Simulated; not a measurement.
**TiO: field gradients at two levels of theory**

Cell: an entry of the Crystallography Open Database (COD), its atoms then relaxed with PBE in this cell.

Space group C2/m (No. 12); a = 9.3400, b = 4.1420, c = 5.8550 Å, β = 107.53°.

```
site  Wyckoff  site symmetry       x       y       z
 Ti1       2c            2/m  0.0000  0.0000  0.5000
 Ti2       4i              m  0.3384  0.0000  0.1740
 Ti4       4i              m  0.3514  0.0000  0.6751
  O6       4i              m  0.1716  0.0000  0.3445
  O8       4i              m  0.1730  0.0000  0.8313
 O10       2b            2/m  0.5000  0.0000  0.0000
```

One atom of each set is listed; the run and its k-mesh use a cell of 10 atoms with edges of 5.11, 5.11, 5.85 Å.

First run. Level of theory: DFT, PBE, plane waves and PAW, scalar-relativistic, collinear spin, 420 eV cutoff, Γ-centred 10×10×7 k-points, Fermi–Dirac smearing 0.05 eV. Start moments as typed (μB): 2 on each Ti, none on the rest.

```tsv
site	V_zz (10²¹ V/m²)	η
Ti1	-6.99	0.45
Ti2	-2.37	0.17
Ti4	-3.48	0.33
O6	1.35	0.52
O8	0.89	0.13
O10	-2.88	0.44
```

Second run. The same atoms and settings, except that the functional is PBEsol.

Task: What does the second run give?

Result: 

```json
{"site": "Ti1", "V_zz": "-6.94", "η": "0.44", "change of V_zz": "+0.05"}
{"site": "Ti2", "V_zz": "-2.31", "η": "0.19", "change of V_zz": "+0.06"}
{"site": "Ti4", "V_zz": "-3.36", "η": "0.34", "change of V_zz": "+0.12"}
{"site": "O6", "V_zz": "1.31", "η": "0.47", "change of V_zz": "-0.04"}
{"site": "O8", "V_zz": "0.88", "η": "0.02", "change of V_zz": "-0.01"}
{"site": "O10", "V_zz": "-2.76", "η": "0.48", "change of V_zz": "+0.12"}
```

The largest change of V_zz is on O10, from -2.88 to -2.76. In per cent, |V_zz| changes by -3 to -1 on Ti, -4 on O (all sites that start above 2).

The run finds no gap above 0.1 eV (a metal, or nearly one), so the gradients can move by 10 % or more with the k-mesh. Semilocal functionals can leave a metal where correlation in the d or f shell opens a gap in the real compound, and that would change the values at and beside Ti. The start moments die out, and the run ends without spin.
For the second run: At this cell the PBEsol pressure is -7 GPa, so with PBEsol the cell would shrink if it were relaxed.

Timing: of two timed runs behind this (inputs of 10 atoms), the shorter needed 46 s of wall time and the longer 2.3 min, on 4 threads of Intel Xeon 6975P-C (Granite Rapids). Launch command: `dft run input.yaml --threads 4 --pin off --max-ram 8192MiB --backend cpu --events-out ev --progress --plain --runs-dir out`. The hosts were shared, so the times are rough. The program was a development build.
